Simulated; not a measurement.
This script for cell relaxations under several functionals of SbAs, space group R3m with the DFT code, driven from Python holds a mistake.

The script, `lattice_sbas.py`:
```python
import warnings

import dft as az
import numpy as np

def edges_and_angles(cell):
    cell = np.asarray(cell)
    a, b, c = np.linalg.norm(cell, axis=1)
    cosines = cell[1] @ cell[2] / (b * c), cell[0] @ cell[2] / (a * c), cell[0] @ cell[1] / (a * b)
    return (a, b, c, *np.degrees(np.arccos(cosines)))

warnings.simplefilter("ignore", az.DeckWarning)

lattice = az.Lattice.of(
    (2.03271, 1.17359, 3.71659),
    (-2.03271, 1.17359, 3.71659),
    (0.0, -2.34718, 3.71659),
)
sites = [
    ("Sb", (0.2291, 0.2291, 0.2291)),
    ("As", (0.7709, 0.7709, 0.7709)),
]
xtal = az.Crystal(lattice=lattice)
for symbol, position in sites:
    xtal = xtal.atom(symbol, position)

calculation = xtal.calculation().basis(420).kpoints(6).occupations("fixed").relax(cell=True)

levels = [("lda", "none"), ("blyp", "d3bj"), ("pbesol", "d3bj")]
print("level            a       b       c    alpha   beta  gamma  V/atom  steps")
for name, dispersion in levels:
    seen = []
    run = calculation.functional(name, dispersion=dispersion).session().plan()
    out = run.execute(on_event=lambda e: seen.append(e) if e["event"] == "relax_step" else None)
    cell = out.lattice.cell_ang
    label = name if dispersion == "none" else f"{name}+{dispersion}"
    print("{:13s} {:7.4f} {:7.4f} {:7.4f} {:6.2f} {:6.2f} {:6.2f}".format(label, *edges_and_angles(cell)), f"{abs(np.linalg.det(cell)) / len(out.lattice.sites):7.3f} {len(seen):5d}")
```

Output of `python lattice_sbas.py`:
```text
level            a       b       c    alpha   beta  gamma  V/atom  steps
RunWarning: iter 1: σ=0 fill of 15 bands saw a band overlap (occupied 9.4594 eV > unoccupied 9.3590 eV) — on an unconverged iterate often a transient of an unconverged empty band; one that stands at the close is told there (band_overlap_at_count); if the run fails to converge, the spectrum is likely genuinely metallic at σ=0 — use a smearing of finite width or the tetrahedron method (which not every kind of run takes: see the entry of scf.occupations.method in the input reference), with at [...]
RunWarning: the bands overlap at the fill by count (15 filled at each k-point of a channel): the highest filled level, 10.673292 eV at k-index 14, stands 0.1708 eV over the lowest empty one, 10.502504 eV at k-index 3, so that a fill of the lowest levels lies lower and no gap is reported. A metal, or a carrier in a host's bands, wants a smearing of finite width or the tetrahedron method (`scf.occupations.method`). A defect's level that its images broaden is meant whole, and this fill is then the [...]
lda            4.2103  4.2103  4.2103  57.30  57.30  57.30  24.748     7
blyp+d3bj      4.2816  4.2816  4.2816  56.87  56.87  56.87  25.749     5
pbesol+d3bj    4.1536  4.1536  4.1536  57.86  57.86  57.86  24.091     7
```
(Warnings from the package without file and line, shortened, repeats left out.)

The script ran to its end, but the result can't be trusted. Why?

The fault: fixed occupations, though the bands overlap at this level of theory. The change:

`lattice_sbas.py`:
```python
import warnings

import dft as az
import numpy as np

def edges_and_angles(cell):
    cell = np.asarray(cell)
    a, b, c = np.linalg.norm(cell, axis=1)
    cosines = cell[1] @ cell[2] / (b * c), cell[0] @ cell[2] / (a * c), cell[0] @ cell[1] / (a * b)
    return (a, b, c, *np.degrees(np.arccos(cosines)))

warnings.simplefilter("ignore", az.DeckWarning)

lattice = az.Lattice.of(
    (2.03271, 1.17359, 3.71659),
    (-2.03271, 1.17359, 3.71659),
    (0.0, -2.34718, 3.71659),
)
sites = [
    ("Sb", (0.2291, 0.2291, 0.2291)),
    ("As", (0.7709, 0.7709, 0.7709)),
]
xtal = az.Crystal(lattice=lattice)
for symbol, position in sites:
    xtal = xtal.atom(symbol, position)

calculation = xtal.calculation().basis(420).kpoints(6).occupations("fermi_dirac", width=0.1).relax(cell=True)

levels = [("lda", "none"), ("blyp", "d3bj"), ("pbesol", "d3bj")]
print("level            a       b       c    alpha   beta  gamma  V/atom  steps")
for name, dispersion in levels:
    seen = []
    run = calculation.functional(name, dispersion=dispersion).session().plan()
    out = run.execute(on_event=lambda e: seen.append(e) if e["event"] == "relax_step" else None)
    cell = out.lattice.cell_ang
    label = name if dispersion == "none" else f"{name}+{dispersion}"
    print("{:13s} {:7.4f} {:7.4f} {:7.4f} {:6.2f} {:6.2f} {:6.2f}".format(label, *edges_and_angles(cell)), f"{abs(np.linalg.det(cell)) / len(out.lattice.sites):7.3f} {len(seen):5d}")
```

After the fix:

```console
$ python lattice_sbas.py
level            a       b       c    alpha   beta  gamma  V/atom  steps
lda            4.2104  4.2104  4.2104  57.13  57.13  57.13  24.642     7
blyp+d3bj      4.2831  4.2831  4.2831  56.74  56.74  56.74  25.687     5
pbesol+d3bj    4.1477  4.1477  4.1477  57.68  57.68  57.68  23.885     8
```

Reading the output:
- BLYP and dispersion corrections can be off by several per cent in the lattices of metals, and by several GPa in the pressure at a fixed cell.
- The mesh is modest for a metal, so energies can be off by several to tens of meV an atom and pressures by half a GPa or more; differences at equal mesh fare better.
- Edges and angles are those of the cell as typed, here a primitive one, not of the conventional cell.
- Semilocal functionals can close the gap of narrow semiconductors, so an overlap this small needn't be real.
- The structure comes from a database of computed cells and needn't be a stable or known phase.
- The whole script took 42 s on 1 thread of Intel(R) Xeon(R) Processor @ 2.30GHz, on a shared host, peak memory 0.58 GiB.
